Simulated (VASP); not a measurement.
# Sc4H9 (a cell with a defect) in VASP: further runs

Runs on Sc4H9 (a cell with a defect). Level: PBE. Tasks: single point, molecular dynamics.

Everything below comes from runs of VASP 6.6.1. Logs are shortened: lines on timing, memory, paths and dates and some standing lists are left out, and cuts for length are marked.

## 1. Starting point

The cell holds a defect, 13 atoms: a = 4.768 Å, b = 4.768 Å, c = 4.768 Å, α = 90.00°, β = 90.00°, γ = 90.00°.

## 2. Single point, PBE

Input file INCAR:

```
PREC = Accurate
ENCUT = 520
EDIFF = 1E-6
ISMEAR = -1
SIGMA = 0.15
LREAL = False
LASPH = True
NELM = 100
ALGO = Normal
ISIF = 2
LWAVE = False
LCHARG = False
GGA = PE
NBANDS = 38
```

Input file KPOINTS:

```
Automatic mesh
0
Gamma
  2 2 2
```

Input file POSCAR:

```
Sc4H9
1.0
    4.7681740000      0.0000000000      0.0000000000
    0.0000000000      4.7681740000      0.0000000000
    0.0000000000      0.0000000000      4.7681740000
Sc H
4 9
Direct
   -0.0148065066      0.0263413206      0.0451954983
    0.4675164958      0.5520561959     -0.0037330852
    0.4913830745      0.0615539617      0.5235127745
   -0.0448179953      0.5349217541      0.5294060158
    0.2780938783      0.3162216815      0.2414131699
    1.0316108431      0.5558941431      1.0062132800
    0.7167313944      0.8046686216      0.2818479359
    0.1978115732      0.2703550667      0.7590327031
    0.7392976850      0.2342196405      0.7813892698
    0.2404694124      0.7695818148      0.3595716096
    0.2809251508      0.9037631596      0.8290804824
    0.7603329912      0.2248869274      0.3172493286
    0.7734197619     -0.2181967353     -0.2757030259
```

Potentials or basis: VASP PAW PBE potentials, release 64 (Sc_sv, H).

Started as:

```sh
cat potpaw_PBE.64/Sc_sv/POTCAR potpaw_PBE.64/H/POTCAR > POTCAR
mpirun -np 1 vasp_std > vasp.out
```

OUTCAR:

```text
PREC = Accurate
   ENCUT = 520
   EDIFF = 1E-6
   ISMEAR = -1
   LREAL = False
   LASPH = True
   NELM = 100
   ISIF = 2
   GGA = PE

 ion  position               nearest neighbor table
   1  0.985  0.026  0.045-  11 1.84  12 1.93   9 1.98   7 2.01   8 2.06   2 3.23   3 3.28   4 3.29
                             3 3.32   4 3.35   2 3.36   4 3.40   2 3.41   3 3.43
   2  0.468  0.552  0.996-   5 1.86  11 2.06   6 2.08   4 3.22   1 3.23   3 3.25   4 3.31   3 3.32
                             1 3.36   1 3.41
   3  0.491  0.062  0.524-  12 1.79   9 1.89  11 1.92  10 2.00   7 2.00   8 2.05   5 2.08  13 2.12
                             4 3.16   2 3.25   1 3.28   2 3.32   1 3.32   4 3.35   4 3.41   1 3.43
   4  0.955  0.535  0.529-  13 1.73  10 1.94  12 2.02   8 2.03   7 2.08   9 2.14   3 3.16   2 3.22
                             1 3.29   2 3.31   3 3.35   1 3.35   1 3.40   3 3.41
   5  0.278  0.316  0.241-   2 1.86   3 2.08
   6  0.032  0.556  0.006-   2 2.08
   7  0.717  0.805  0.282-   3 2.00   1 2.01   4 2.08
   8  0.198  0.270  0.759-   4 2.03   3 2.05   1 2.06
   9  0.739  0.234  0.781-   3 1.89   1 1.98   4 2.14
  10  0.240  0.770  0.360-   4 1.94   3 2.00
  11  0.281  0.904  0.829-   1 1.84   3 1.92   2 2.06
  12  0.760  0.225  0.317-   3 1.79   1 1.93   4 2.02
  13  0.773  0.782  0.724-   4 1.73   3 2.12

  LATTYP: Found a simple cubic cell.
 ALAT       =     4.7681740000

  Lattice vectors:

 A1 = (   4.7681740000,   0.0000000000,   0.0000000000)
 A2 = (   0.0000000000,   4.7681740000,   0.0000000000)
 A3 = (   0.0000000000,   0.0000000000,   4.7681740000)

Analysis of symmetry for initial positions (statically):
=====================================================================
 Subroutine PRICEL returns:
 Original cell was already a primitive cell.

 Routine SETGRP: Setting up the symmetry group for a
 simple cubic supercell.

 Subroutine GETGRP returns: Found  1 space group operations
 (whereof  1 operations were pure point group operations)
 out of a pool of 48 trial point group operations.

The static configuration has the point symmetry C_1 .

Analysis of symmetry for dynamics (positions and initial velocities):
=====================================================================
 Subroutine PRICEL returns:
 Original cell was already a primitive cell.

 Routine SETGRP: Setting up the symmetry group for a
 simple cubic supercell.

 Subroutine GETGRP returns: Found  1 space group operations
 (whereof  1 operations were pure point group operations)
 out of a pool of 48 trial point group operations.

[... 115 lines left out ...]
   PSTRESS=    0.0 pullay stress
   NELECT =      53.0000    total number of electrons
   NUPDOWN=      -1.0000    fix difference up-down
   EMIN   =  10.00;   EMAX   =-10.00  energy-range for DOS
   EFERMI =   0.00;   METHOD = LEGACY
   ISMEAR =    -1;   SIGMA  =   0.15  broadening in eV -4-tet -1-fermi 0-gaus
   EFERMI_NEDOS =   21; number of points for ismear=-14 and -15
   IALGO  =     38    algorithm
   IMIX   =      4    mixing-type and parameters
     AMIX     =   0.40;   BMIX     =  1.00
     AMIX_MAG =   1.60;   BMIX_MAG =  1.00
  volume/ion in A,a.u.               =       8.34        56.27
  Fermi-wavevector in a.u.,A,eV,Ry     =   1.289678  2.437138 22.630160  1.663270
  Thomas-Fermi vector in A             =   2.421556
   LORBIT       =      0    0 simple, 1 ext, 2 COOP (PROOUT), +10 PAW based schemes
   GGA     = PE    functional components
[... 5 lines left out ...]
 non-spin polarized calculation
  energy-cutoff  :      520.00
  volume of cell :      108.41
 maximum number of plane-waves:      2968
 NGX is ok and might be reduce to    36
   NGX = 17   NGY = 17   NGZ = 17

 number of electron      52.9999999 magnetization

 Free energy of the ion-electron system (eV)
  ---------------------------------------------------
  ext. energy  EPLUGINS =         0.00000000
  ---------------------------------------------------
  free energy    TOTEN  =       -61.46596173 eV

  energy without entropy =      -61.14973087  energy(sigma->0) =      -61.30784630

 E-fermi :   4.5276     XC(G=0): -10.5503

 val. band max:        4.5063172511   @ k =   0.5000   0.0000   0.5000
 cond. band min:       4.5546623413   @ k =   0.0000   0.5000   0.5000
 fundamental gap:      0.0483450902
 Fermi energy:         4.5276160962

 k-point     1 :       0.0000    0.0000    0.0000
  band No.  band energies     occupation
      1     -45.3629      2.00000
      2     -45.2620      2.00000
      3     -45.1273      2.00000
      4     -44.8856      2.00000
      5     -24.1468      2.00000
      6     -24.1164      2.00000
[... 317 lines left out ...]
     37       7.6604      0.00000
     38       7.6812      0.00000

------------------------ aborting loop because EDIFF is reached ----------------------------------------

  FORCE on cell =-STRESS in cart. coord.  units (eV):
  Direction    XX          YY          ZZ          XY          YZ          ZX
  --------------------------------------------------------------------------------------
  -------------------------------------------------------------------------------------
  Total        4.5469196      3.9026899      3.0735284      0.0931527      0.7539962     -2.4430922
  in kB       67.2003557     57.6790821     45.4246429      1.3767337     11.1435468    -36.1072290
  external PRESSURE =      56.7680269 kB  Pullay stress =       0.0000000 kB

 VOLUME and BASIS-vectors are now :
 -----------------------------------------------------------------------------
  energy-cutoff  :      520.00
  volume of cell :      108.41
      direct lattice vectors                 reciprocal lattice vectors
     4.768174000  0.000000000  0.000000000     0.209723890  0.000000000  0.000000000
     0.000000000  4.768174000  0.000000000     0.000000000  0.209723890  0.000000000
     0.000000000  0.000000000  4.768174000     0.000000000  0.000000000  0.209723890

 POSITION                                       TOTAL-FORCE (eV/Angst)
 -----------------------------------------------------------------------------------
      4.69757      0.12560      0.21550         0.225441     -0.220161     -0.276247
      2.22920      2.63230      4.75037        -0.114097      0.452720      0.417523
      2.34300      0.29350      2.49620        -1.296140     -1.056955      0.205808
      4.55447      2.55060      2.52430         1.518579     -1.352526     -0.706002
      1.32600      1.50780      1.15110        -0.487270     -1.023179      0.679685
      0.15073      2.65060      0.02963        -0.255292      0.352827      0.027629
      3.41750      3.83680      1.34390        -0.091995     -0.387658     -0.391758
      0.94320      1.28910      3.61920         0.430528      0.329126     -0.280209
      3.52510      1.11680      3.72580        -0.106126      0.960456      0.397311
      1.14660      3.66950      1.71450         0.062940      0.476467     -0.774754
      1.33950      4.30930      3.95320         0.781641     -1.097322      0.020853
      3.62540      1.07230      1.51270         0.636433      1.293934     -0.460611
      3.68780      3.72777      3.45357        -1.304643      1.272273      1.140772
 -----------------------------------------------------------------------------------
    total drift:                                0.000372      0.000468     -0.000187

  FREE ENERGIE OF THE ION-ELECTRON SYSTEM (eV)
  ---------------------------------------------------
  free  energy   TOTEN  =       -61.4659617342 eV

  energy  without entropy=      -61.1497308657  energy(sigma->0) =      -61.30784630
```

OSZICAR:

```text
N       E                     dE             d eps       ncg     rms          rms(c)
DAV:   1     0.873988276486E+03    0.87399E+03   -0.22833E+04   608   0.147E+03
DAV:   2     0.161152663069E+02   -0.85787E+03   -0.84271E+03   816   0.637E+02
DAV:   3    -0.665806327797E+02   -0.82696E+02   -0.80901E+02   952   0.242E+02
DAV:   4    -0.700045824929E+02   -0.34239E+01   -0.33813E+01  1008   0.480E+01
DAV:   5    -0.700646189463E+02   -0.60036E-01   -0.59955E-01   992   0.844E+00    0.228E+01
DAV:   6    -0.623573690808E+02    0.77072E+01   -0.16735E+01   872   0.326E+01    0.792E+00
DAV:   7    -0.615070362372E+02    0.85033E+00   -0.50141E+00   872   0.151E+01    0.189E+00
DAV:   8    -0.614727300882E+02    0.34306E-01   -0.29903E-01   848   0.562E+00    0.131E+00
DAV:   9    -0.614661742699E+02    0.65558E-02   -0.52246E-02   872   0.245E+00    0.634E-01
DAV:  10    -0.614661676935E+02    0.65764E-05   -0.19987E-02   888   0.133E+00    0.188E-01
DAV:  11    -0.614659571841E+02    0.21051E-03   -0.24278E-03   928   0.492E-01    0.665E-02
DAV:  12    -0.614659583683E+02   -0.11842E-05   -0.37938E-04   944   0.181E-01    0.223E-02
DAV:  13    -0.614659625066E+02   -0.41383E-05   -0.30929E-05   944   0.598E-02    0.131E-02
DAV:  14    -0.614659617342E+02    0.77240E-06   -0.39180E-06   720   0.175E-02
   1 F= -.61465962E+02 E0= -.61307846E+02  d E =-.316231E+00
```

It took 42 s on 1 thread of Intel Xeon Platinum 8488C (Sapphire Rapids), shared host; peak memory 0.2 GiB.

Results:

```yaml
Free_energy: -61.4660 eV
Pressure: 5.7 GPa
Largest_force: 2.153 eV/Å
Band_gap_on_the_k_mesh: none (metal or under the smearing width)
```

Forces in eV/Å, atoms in the order of the input:
```
Sc   0.225 -0.220 -0.276
Sc  -0.114  0.453  0.418
Sc  -1.296 -1.057  0.206
Sc   1.519 -1.353 -0.706
H   -0.487 -1.023  0.680
H   -0.255  0.353  0.028
H   -0.092 -0.388 -0.392
H    0.431  0.329 -0.280
H   -0.106  0.960  0.397
H    0.063  0.476 -0.775
H    0.782 -1.097  0.021
H    0.636  1.294 -0.461
H   -1.305  1.272  1.141
```

Caveat: the k mesh is coarse (spacing up to 0.66 Å⁻¹), so the values aren't converged.

(Part 1 of 2 ends here.)
